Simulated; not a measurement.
# Point defect: W on a Mo site in MoS2

These are results of DFT PBE+D3(BJ), scalar-relativistic, plane waves, PAW, not measurements. Settings: 420 eV cutoff, 2×2×2 k-mesh, shifted by half a step, Gaussian smearing of 0.01 eV, collinear spin in charge +1, -1 alone.

Host crystal, relaxed:

```
Mo S
1.0
     3.14950    0.00000    0.00000
    -1.57475    2.72755    0.00000
     0.00000    0.00000    6.64571
Mo S
1 2
Direct
  0.00000 0.00000 0.00000
  0.33333 0.66667 0.23576
  0.33333 0.66667 0.76424
```

Supercell of 36 atoms, rows in host cell vectors: 0 2 -1; 2 0 -1; -2 -2 -1. Atoms relax at the host's cell from a start displaced at random by 0.05 Å near the defect, so other minima may exist. The cell is small, so energies carry finite-size errors of tenths of an eV. The host's Kohn–Sham gap is 1.20 eV.

Spin-orbit coupling is left out, which matters for the bands and energies of heavy elements. Starting moments were lost in some runs.

Defect: W on a Mo site at (0.000, 0.000, 0.000) of the host cell, charge -1.

**Question.** Give the relaxed supercell.

**Answer.**
```xyz
36
Lattice="-3.1495 5.4551 -6.6457 6.2990 0.0000 -6.6457 -3.1495 -5.4551 -6.6457" Properties=species:S:1:pos:R:3 pbc="T T T"
W     0.0005    0.0038   -6.6510
Mo    1.5726   -2.7290   -6.6503
Mo   -1.5798    2.7309   -6.6503
Mo   -3.1519    0.0089   -6.6506
Mo    3.1531    0.0086   -6.6503
Mo    1.5726    2.7326  -13.2962
Mo    1.5815    2.7306   -6.6503
Mo   -1.5706   -2.7295   -6.6507
Mo   -3.1487    0.0014  -13.2959
Mo    1.5778   -2.7229  -13.2960
Mo    0.0005    0.0033   -0.0043
Mo    0.0007    0.0037  -13.2961
S    -1.5718   -0.9042   -5.0777
S    -3.1486    1.8171  -11.7176
S     3.1454    1.8249  -11.7183
S     1.5743   -0.9024  -11.7233
S     1.5726   -0.9036   -5.0772
S    -0.0015    1.8193  -11.7229
S     0.0003    1.8191   -5.0771
S     3.1522   -3.6360  -11.7233
S    -4.7265   -0.9059  -11.7231
S     0.0049   -3.6310  -11.7175
S     1.5768    4.5517  -11.7226
S    -1.5704   -0.9062  -11.7231
S     4.7263   -0.9022   -8.2235
S    -3.1534    1.8248   -8.2284
S     3.1543    1.8242   -8.2287
S     1.5733   -0.9044   -8.2238
S    -1.5776    4.5489   -8.2231
S     0.0010    1.8197   -8.2241
S    -3.1464   -3.6366   -8.2233
S    -0.0011    1.8195  -14.8694
S     1.5738   -0.9029  -14.8692
S     0.0013   -3.6381   -8.2289
S    -1.5706   -0.9054  -14.8688
S    -1.5723   -0.9045   -8.2240
```
Around the defect: 6 S at 2.40 Å. The run ended with a moment of 0.00 μB, which may not be the ground spin state.

This form isn't the usual stable structure of the compound.

Wall time of the runs with 36 atoms in the input, where recorded: PBE+D3(BJ) single point, 5.1 s on 4 threads of AMD EPYC 9R45 (Zen 5); PBE+D3(BJ) relaxation (3 runs), 85 s to 2.8 min each on 4 threads of Intel Xeon Platinum 8223CL (Skylake/Cascade Lake). Launch command: `dft run input.yaml --threads 4 --pin off --max-ram 10240MiB --backend cpu --events-out ev --progress --plain --runs-dir out`. The times give a sense of scale, and aren't a controlled comparison. The machines were shared, so the times are rough. The program was a development build.
